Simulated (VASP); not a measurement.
Input of a VASP 6.6.1 run:

INCAR

```
PREC     = Accurate       # precision mode
ENCUT    = 520            # plane-wave cutoff, eV
EDIFF    = 1E-6           # SCF threshold, eV
ISMEAR   = 0              # smearing method
SIGMA    = 0.02           # smearing width, eV
LREAL    = F              # projectors in reciprocal space
LASPH    = T              # aspherical terms in the spheres
NELM     = 60             # most SCF steps
ALGO     = Normal         # electronic algorithm
ISIF     = 2              # what is computed and relaxed
LWAVE    = F              # write WAVECAR
LCHARG   = F              # write CHGCAR
GGA      = PE             # functional
ICORELEVEL= 1
```

File KPOINTS:

```
Automatic mesh
0
Gamma
  8 8 5
```

File POSCAR:

```
PtS
1.0
    3.4944617300      0.0000000000      0.0000000000
    0.0000000000      3.4944617300      0.0000000000
    0.0000000000      0.0000000000      6.1162938900
Pt S
2 2
Direct
    0.0000000000      0.5000000000      0.0000000000
    0.5000000000      0.0000000000      0.5000000000
    0.0000000000      0.0000000000      0.2500000000
    0.0000000000      0.0000000000      0.7500000000
```

Potentials or basis: VASP PAW PBE potentials, release 64 (Pt, S).

Command:

```bash
$ cat potpaw_PBE.64/Pt/POTCAR potpaw_PBE.64/S/POTCAR > POTCAR
$ mpirun -np 1 vasp_std > vasp.out
```

**Question.** Estimate the band gap on the k mesh.

**Answer.** 0.40 eV, direct.

**Question.** Predict the pressure.

**Answer.** 2.3 GPa.

Stress tensor (GPa, compression positive):
```
2.36 0.00 0.00
0.00 2.36 0.00
0.00 0.00 2.04
```

Caveat: spin-orbit coupling is left out, which moves the levels of the heavy elements; an odd mesh through Γ misses points on the zone boundary, where band edges often lie.

Cost: the VASP run behind this (4 atoms in its input) took 50 s of wall time on one MPI rank of Intel Xeon Platinum 8488C (Sapphire Rapids). The host was shared with other jobs.
